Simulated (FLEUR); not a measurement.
# SmS (Fm-3m) in FLEUR: notebook

The runs below take SmS through single point, with PBEsol, PBE.

Program: FLEUR MaX-R8.1 (later development tree). These are calculated values, not measurements. Logs are shortened: lines on timing, memory, paths and dates and some standing lists are left out, and cuts for length are marked.

## (1) The structure

The structure is cubic, space group Fm-3m (No. 225). Conventional cell: a = 5.880 Å, b = 5.880 Å, c = 5.880 Å, α = 90.00°, β = 90.00°, γ = 90.00°. Sm (site symmetry m-3m) is surrounded by 6 S at 2.94 Å. Around S (site symmetry m-3m) lie 6 Sm at 2.94 Å.

## (2) Single point, PBEsol, collinear spin, ferromagnetic start

Input file inp.xml:

```xml
<?xml version="1.0" encoding="UTF-8" standalone="no"?>
<fleurInput fleurInputVersion="0.39">
   <comment>
      SmS                                                                                                 
   </comment>
   <calculationSetup>
      <cutoffs Kmax="4.58" Gmax="14.2" GmaxXC="14.2" numbands="0"/>
      <scfLoop itmax="60" minDistance="0.00001" maxIterBroyd="15" imix="Anderson" alpha="0.05" precondParam="0.0" spinf="2.0" sdNocoIR="T"/>
      <coreElectrons ctail="T" frcor="F" kcrel="0" coretail_lmax="0"/>
      <xcFunctional name="PBEs" relativisticCorrections="F"/>
      <magnetism jspins="2"/>
      <soc l_soc="F" theta="0.0" phi="0.0" spav="F"/>
      <expertModes spex="0" secvar="F"/>
      <geometryOptimization l_f="T" forcealpha="1.0" forcemix="BFGS" epsdisp="0.0005" epsforce="0.0002"/>
      <ldaU l_linMix="F" mixParam="0.05" spinf="1.0"/>
   </calculationSetup>
   <cell>
      <bzIntegration valenceElectrons="22.0" mode="hist" fermiSmearingEnergy="0.00183747">
         <kPointListSelection listName="default-1"/>
         <!-- k-points included here -->
         <xi:include xmlns:xi="http://www.w3.org/2001/XInclude" href="kpts.xml"> </xi:include>
      </bzIntegration>
      <!-- symmetry operations included here -->
      <xi:include xmlns:xi="http://www.w3.org/2001/XInclude" href="sym.xml"> </xi:include>
      <bulkLattice scale="1.0">
         <bravaisMatrix>
            <row-1>    0.0000000000000000     5.5557948063239992     5.5557948063239992</row-1>
            <row-2>    5.5557948063239992     0.0000000000000000     5.5557948063239992</row-2>
            <row-3>    5.5557948063239992     5.5557948063239992     0.0000000000000000</row-3>
         </bravaisMatrix>
      </bulkLattice>
   </cell>
   <atomSpecies>
      <species name="Samarium (5.001" element="Sm" atomicNumber="62">
         <mtSphere radius="2.66" gridPoints="879" logIncrement="0.015"/>
         <atomicCutoffs lmax="10" lnonsphr="10"/>
         <electronConfig flipSpins="F">
            <coreConfig>(1s1/2) (2s1/2) (2p1/2) (2p3/2) (3s1/2) (3p1/2) (3p3/2) (4s1/2) (3d3/2) (3d5/2) (4p1/2) (4p3/2) (4d3/2) (4d5/2)</coreConfig>
            <valenceConfig>(5s1/2) (5p1/2) (5p3/2) (6s1/2) (4f5/2) (4f7/2)</valenceConfig>
            <stateOccupation state="(4f5/2)" spinUp="2.0719285714286" spinDown="0.4995"/>
            <stateOccupation state="(4f7/2)" spinUp="3.4285714285714" spinDown="0.0"/>
         </electronConfig>
         <energyParameters s="6" p="5" d="5" f="4"/>
         <lo type="SCLO" l="0" n="5" eDeriv="0"/>
         <lo type="HELO" l="1" n="6" eDeriv="0"/>
         <lo type="HELO" l="1" n="6" eDeriv="1"/>
         <lo type="SCLO" l="2" n="5" eDeriv="2"/>
         <lo type="SCLO" l="3" n="4" eDeriv="2"/>
      </species>
      <species name="Sulfur (S)" element="S" atomicNumber="16">
         <mtSphere radius="2.14" gridPoints="731" logIncrement="0.016"/>
         <atomicCutoffs lmax="9" lnonsphr="9"/>
         <electronConfig flipSpins="F">
            <coreConfig>(1s1/2) (2s1/2) (2p1/2) (2p3/2)</coreConfig>
            <valenceConfig>(3s1/2) (3p1/2) (3p3/2)</valenceConfig>
            <stateOccupation state="(3p1/2)" spinUp="0.666667" spinDown="0.666667"/>
            <stateOccupation state="(3p3/2)" spinUp="1.333333" spinDown="1.333333"/>
         </electronConfig>
         <energyParameters s="3" p="3" d="3" f="4"/>
         <lo type="SCLO" l="0" n="3" eDeriv="2"/>
         <lo type="SCLO" l="1" n="3" eDeriv="2"/>
         <lo type="SCLO" l="2" n="3" eDeriv="2"/>
         <lo type="SCLO" l="3" n="4" eDeriv="2"/>
      </species>
   </atomSpecies>
   <atomGroups>
      <atomGroup species="Samarium (5.001">
         <relPos label="                   1">1.000/2.000 1.000/2.000 1.000/2.000</relPos>
         <force calculate="T" relaxXYZ="TTT"/>
      </atomGroup>
      <atomGroup species="Sulfur (S)">
         <relPos label="                   2">.0000000000 .0000000000 .0000000000</relPos>
         <force calculate="T" relaxXYZ="TTT"/>
      </atomGroup>
   </atomGroups>
   <output dos="F" band="F" slice="F">
      <checks vchk="F" cdinf="F"/>
      <bandDOS minEnergy="-.5*Htr" maxEnergy="0.5*Htr" sigma="0.015" storeEVData="T"/>
      <vacuumDOS vacdos="F" integ="F" star="F" nstars="0" locx1="0.0" locy1="0.0" locx2="0.0" locy2="0.0" nstm="0" tworkf="0.0"/>
      <unfoldingBand unfoldBand="F" supercellX="1" supercellY="1" supercellZ="1"/>
      <plotting iplot="0" polar="F">
         <plot TwoD="T" vec1="  1.0  0.0  0.0" vec2="  0.0  1.0  0.0" vec3="  0.0  0.0  1.0" zero="  0.0  0.0  0.0" file="plot"/>
      </plotting>
      <chargeDensitySlicing numkpt="0" minEigenval="0.0" maxEigenval="0.0" nnne="0" pallst="F"/>
      <specialOutput eonly="F"/>
      <moessbauerParams electricFieldGradient="T" isomerShift="T" coreHyperfine="T" valenceHyperfine="T"/>
      <magneticCircularDichroism mcd="F" energyLo="-10.0" energyUp="0.0"/>
   </output>
  <!-- We include the file relax.xml here to enable relaxations (see documentation) -->
  <xi:include xmlns:xi="http://www.w3.org/2001/XInclude" href="relax.xml"> <xi:fallback/> </xi:include>
</fleurInput>
```

Input file crystal.txt:

```
SmS
&input cartesian=F /
0.0000000000  2.9400000000  2.9400000000
2.9400000000  0.0000000000  2.9400000000
2.9400000000  2.9400000000  0.0000000000
1.8897261246
1.0 1.0 1.0

2
62 0.5000000000  0.5000000000  0.5000000000 : 5.001
16 0.0000000000  0.0000000000  0.0000000000

&kpt div1=8 div2=8 div3=8 gamma=T /
```

Potentials or basis: all-electron, FLAPW.

The run is started by

```bash
> inpgen -f crystal.txt -profile fastHighL
> # inp.xml edited to the form shown
> fleur_MPI
```

What it wrote:

```text
Welcome to FLEUR        (www.flapw.de)
      MaX-Release 8.1          (www.max-centre.eu)

 ========== k-point set info ==========
 Selected k-point list: default-1
 k-point list type: mesh
 8 x 8 x 8
 Number of k points: 29

 ------------Calculation Setup---------------------------
 Number of MPI-tasks      :            1
 Number of PE/node        :            1
 Number of OMP-threads    :            1
 Most efficient MPI parallelization for:
           1          29
 Additional eigenvalue parallelization possible
 Number of basis functions:          638
 Approximate size of matrices (H+S) per k-point:         0.006 GB
 --------------------------------------------------------
 Iteration:     1   Distance:      41.20887837 me/bohr^3
 Iteration:     2   Distance:       9.50210612 me/bohr^3
 Iteration:     3   Distance:      12.65563004 me/bohr^3
 Iteration:     4   Distance:      17.83151421 me/bohr^3
 Iteration:     5   Distance:      11.36917031 me/bohr^3
 Iteration:     6   Distance:       4.01175734 me/bohr^3
 Iteration:     7   Distance:       1.74196425 me/bohr^3
 Iteration:     8   Distance:       2.28174926 me/bohr^3
 Iteration:     9   Distance:       1.81496078 me/bohr^3
 Iteration:    10   Distance:       1.93521875 me/bohr^3
[... 16 lines left out ...]
 Iteration:    27   Distance:       0.01308335 me/bohr^3
 Iteration:    28   Distance:       0.00676507 me/bohr^3
 Iteration:    29   Distance:       0.00254971 me/bohr^3
 Iteration:    30   Distance:       0.00247050 me/bohr^3
 Iteration:    31   Distance:       0.00161613 me/bohr^3
 Iteration:    32   Distance:       0.00122190 me/bohr^3
 Iteration:    33   Distance:       0.00002445 me/bohr^3
 Iteration:    34   Distance:       0.00002081 me/bohr^3
 Iteration:    35   Distance:       0.00001222 me/bohr^3
 Iteration:    36   Distance:       0.00000575 me/bohr^3

 ********************************************************************
 Run finished successfully
 Stop message:
   Structural relaxation: Done
 ********************************************************************
```

Wall time 8.3 min (1 thread of Arm Neoverse V2, shared host); peak memory 0.09 GiB.

What came out:

- Free energy: -294694.7695 eV
- Band gap on the k mesh: none (metal or under the smearing width)
- Net moment: 5.93 μB per cell
- Site moments: Sm +5.70; S -0.07 μB
- Valence electrons inside the program's atomic spheres: Sm 13.79; S 4.36 (radii Sm 2.66, S 2.14 bohr)

Levels at points of the mesh, in eV from the Fermi level:
Spin up:
| k point | band 11 | band 12 | band 13 | band 14 | band 15 | band 16 | band 17 | band 18 |
| --- | --- | --- | --- | --- | --- | --- | --- | --- |
| (0.00, 0.00, 0.00) | -0.18 | -0.18 | 0.32 | 0.32 | 0.32 | 0.92 | 0.92 | 0.92 |
| (0.00, 0.00, 0.50) | -0.26 | -0.18 | -0.11 | -0.11 | -0.01 | 3.08 | 3.28 | 3.68 |
| (0.00, 0.50, 0.50) | -0.21 | -0.21 | -0.14 | 0.00 | 0.11 | 0.11 | 3.06 | 3.55 |
Spin down:
```tsv
k point	band 5	band 6	band 7	band 8	band 9	band 10	band 11	band 12
(0.00, 0.00, 0.00)	-13.48	-2.59	-2.59	-2.59	1.65	1.65	1.65	1.66
(0.00, 0.00, 0.50)	-12.35	-5.21	-3.84	-3.84	2.58	3.45	3.45	3.62
(0.00, 0.50, 0.50)	-13.15	-3.63	-2.89	-2.89	-0.41	3.49	3.58	3.67
```

Core levels (eV from the Fermi level):
| atom | levels |
| --- | --- |
| 1 Sm | 1s1/2 -46609.9, 2s1/2 -7609.8, 2p1/2 -7213.2, 2p3/2 -6610.7, 3s1/2 -1665.0, 3p1/2 -1494.2, 3p3/2 -1372.4, 4s1/2 -329.4, 3d3/2 -1076.0, 3d5/2 -1049.6, 4p1/2 -264.0, 4p3/2 -237.1, 4d3/2 -129.5, 4d5/2 -124.7 |
| 2 S | 1s1/2 -2395.7, 2s1/2 -205.6, 2p1/2 -151.5, 2p3/2 -150.2 |

Caveat: the magnetic or orbital state may not be the lowest; spin-orbit coupling is left out, which moves the levels of the heavy elements; without U or exact exchange the f levels are misplaced, which can close gaps and shift moments and volumes. With open d or f shells a metallic result of PBEsol can be an artefact of self-interaction; +U or a hybrid may open a gap.

## (3) Single point, PBE, collinear spin, ferromagnetic start

inp.xml: that of step 2 with these lines changed.

```diff
@@ -9,3 +9,3 @@
       <coreElectrons ctail="T" frcor="F" kcrel="0" coretail_lmax="0"/>
-      <xcFunctional name="PBEs" relativisticCorrections="F"/>
+      <xcFunctional name="pbe" relativisticCorrections="F"/>
       <magnetism jspins="2"/>
@@ -33,3 +33,3 @@
    <atomSpecies>
-      <species name="Samarium (5.001" element="Sm" atomicNumber="62">
+      <species name="Samarium (6.501" element="Sm" atomicNumber="62">
          <mtSphere radius="2.66" gridPoints="879" logIncrement="0.015"/>
@@ -39,3 +39,3 @@
             <valenceConfig>(5s1/2) (5p1/2) (5p3/2) (6s1/2) (4f5/2) (4f7/2)</valenceConfig>
-            <stateOccupation state="(4f5/2)" spinUp="2.0719285714286" spinDown="0.4995"/>
+            <stateOccupation state="(4f5/2)" spinUp="2.5714285714286" spinDown="0.0"/>
             <stateOccupation state="(4f7/2)" spinUp="3.4285714285714" spinDown="0.0"/>
@@ -66,3 +66,3 @@
    <atomGroups>
-      <atomGroup species="Samarium (5.001">
+      <atomGroup species="Samarium (6.501">
          <relPos label="                   1">1.000/2.000 1.000/2.000 1.000/2.000</relPos>
```

crystal.txt: that of step 2 with these lines changed.

```diff
@@ -9,3 +9,3 @@
 2
-62 0.5000000000  0.5000000000  0.5000000000 : 5.001
+62 0.5000000000  0.5000000000  0.5000000000 : 6.501
 16 0.0000000000  0.0000000000  0.0000000000
```

Potentials or basis: all-electron, FLAPW.

The run is started by

```bash
> inpgen -f crystal.txt -profile fastHighL
> # inp.xml edited to the form shown
> fleur_MPI
```

What it wrote:

```text
Welcome to FLEUR        (www.flapw.de)
      MaX-Release 8.1          (www.max-centre.eu)

 ========== k-point set info ==========
 Selected k-point list: default-1
 k-point list type: mesh
 8 x 8 x 8
 Number of k points: 29

 ------------Calculation Setup---------------------------
 Number of MPI-tasks      :            1
 Number of PE/node        :            1
 Number of OMP-threads    :            1
 Most efficient MPI parallelization for:
           1          29
 Additional eigenvalue parallelization possible
 Number of basis functions:          638
 Approximate size of matrices (H+S) per k-point:         0.006 GB
 --------------------------------------------------------
 Iteration:     1   Distance:      38.21903441 me/bohr^3
 Iteration:     2   Distance:       9.83419149 me/bohr^3
 Iteration:     3   Distance:       5.29845057 me/bohr^3
 Iteration:     4   Distance:       6.54582964 me/bohr^3
 Iteration:     5   Distance:       3.24374799 me/bohr^3
 Iteration:     6   Distance:       3.58314816 me/bohr^3
 Iteration:     7   Distance:       3.32174753 me/bohr^3
 Iteration:     8   Distance:       3.03642762 me/bohr^3
 Iteration:     9   Distance:       2.27649510 me/bohr^3
 Iteration:    10   Distance:       2.28674153 me/bohr^3
[... 15 lines left out ...]
 Iteration:    26   Distance:       0.02158023 me/bohr^3
 Iteration:    27   Distance:       0.01666137 me/bohr^3
 Iteration:    28   Distance:       0.00152026 me/bohr^3
 Iteration:    29   Distance:       0.00015652 me/bohr^3
 Iteration:    30   Distance:       0.00014474 me/bohr^3
 Iteration:    31   Distance:       0.00012518 me/bohr^3
 Iteration:    32   Distance:       0.00006820 me/bohr^3
 Iteration:    33   Distance:       0.00002963 me/bohr^3
 Iteration:    34   Distance:       0.00001267 me/bohr^3
 Iteration:    35   Distance:       0.00000464 me/bohr^3

 ********************************************************************
 Run finished successfully
 Stop message:
   Structural relaxation: Done
 ********************************************************************
```

Run time: 7.3 min. Hardware: 1 thread of Arm Neoverse V2, shared host; peak memory 0.08 GiB.

Results:

```yaml
Free_energy: -294811.7916 eV
Band_gap_on_the_k_mesh: none (metal or under the smearing width)
Net_moment: 5.94 μB per cell
Site_moments: Sm +5.70; S -0.07 μB
Valence_electrons_inside_the_program's_atomic_spheres: Sm 13.79; S 4.39 (radii Sm 2.66, S 2.14 bohr)
```

Core levels (eV from the Fermi level):
| atom | levels |
| --- | --- |
| 1 Sm | 1s1/2 -46630.0, 2s1/2 -7612.8, 2p1/2 -7215.0, 2p3/2 -6612.2, 3s1/2 -1665.8, 3p1/2 -1494.7, 3p3/2 -1372.8, 4s1/2 -329.9, 3d3/2 -1076.2, 3d5/2 -1049.7, 4p1/2 -264.3, 4p3/2 -237.5, 4d3/2 -129.7, 4d5/2 -124.9 |
| 2 S | 1s1/2 -2399.9, 2s1/2 -206.0, 2p1/2 -151.6, 2p3/2 -150.4 |

Caveat: the magnetic or orbital state may not be the lowest; spin-orbit coupling is left out, which moves the levels of the heavy elements; without U or exact exchange the f levels are misplaced, which can close gaps and shift moments and volumes. The state reached can hang on the start; a lower one may exist.
